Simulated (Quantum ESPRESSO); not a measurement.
**HgS under changes of volume**

One of the cells (25.047 Å³/atom); the others are scaled copies at fixed shape and fractional positions:

```
Hg S
1.0
     0.00000    2.92585    2.92585
     2.92585    0.00000    2.92585
     2.92585    2.92585    0.00000
Hg S
1 1
Direct
  0.00000 0.00000 0.00000
  0.75000 0.75000 0.75000
```

Measurements of this composition are mostly on another form, of space group No. 152.

* Program: Quantum ESPRESSO 7.5
* Functional: EV93
* Potentials or basis: PseudoDojo 0.4.1 SR PBE standard
* Cutoff: 898 eV
* Density cutoff: 3592 eV
* k mesh: 8 × 8 × 8
* Occupations: fermi-dirac, width 0.05 eV
* Spin: no spin polarisation

| volume (Å³/atom) | energy over the lowest point (meV/atom) | pressure (GPa) |
| --- | --- | --- |
| 23.544 | ? | ? |
| 24.045 | 298.33 | 24.0 |
| 24.546 | 226.66 | 21.8 |
| 25.047 | 161.54 | 19.8 |
| 25.548 | 102.41 | 18.0 |
| 26.049 | 48.72 | 16.3 |
| 26.550 | 0.00 | 14.8 |

Problem. What does the run at 23.544 Å³/atom give?

Solution. Energy over the lowest point 377.23 meV/atom; pressure 26.5 GPa.

Worked out: A Birch-Murnaghan fit of order 3 (a polynomial in V^(-2/3)) to the other rows has no minimum within the range. It gives 377.23 meV/atom at 23.544 Å³/atom, against the run's 377.23, and -dE/dV = 26.5 GPa, against 26.5.

Energies are extrapolated to zero smearing.

Caveats: the potentials were made for another functional, which shifts forces and pressure; the potentials were made for a functional far from this one.

Cost: 7 timed runs behind this (EV93 single point; inputs of 2 atoms) took 18 to 33 s of wall time each (median 23 s), on one thread of AMD EPYC 7B13 (Zen 3). Launch command: `OMP_NUM_THREADS=1 pw.x -in pw.in > pw.out`. The hosts were shared with other jobs.
